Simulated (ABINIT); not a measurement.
The system is SiRu.

```
CELL_PARAMETERS angstrom
2.91612 0.00000 0.00000
0.00000 2.91612 0.00000
0.00000 0.00000 2.91612
ATOMIC_POSITIONS crystal
Ru 0.00000 0.00000 0.00000
Si 0.50000 0.50000 0.50000
```

The cell comes from a database or a generator and needn't be the stable form of this composition.

Base run:

```yaml
Program: ABINIT 10.8.3 (patched build)
Functional: BLYP
Potentials_or_basis: JTH PAW PBE v2.0
Cutoff: 490 eV
k_mesh: 9 × 9 × 9
Occupations: fermi-dirac, width 0.05 eV
Spin: no spin polarisation
```

Its results: band gap on the k mesh none (metal or under the smearing width); pressure 17.7 GPa.

Problem. The run is repeated on the same cell with these changes: functional from BLYP to LDA. What comes out?

Solution. Band gap on the k mesh none (metal or under the smearing width); pressure -5.2 GPa.

LDA binds more tightly than BLYP, so the same cell stands under less pressure.

Caveats: the PAW data sets were made with another functional, which shifts forces and pressure a little.

Wall time of the runs with 2 atoms in the input: LDA single point, 22 s; BLYP single point, 39 s. They ran on one thread of Arm Neoverse V1. Launch command: `abinit run.abi > log 2>&1`. Each time covers all that its run computed. The hosts were shared with other jobs, which can slow a run.
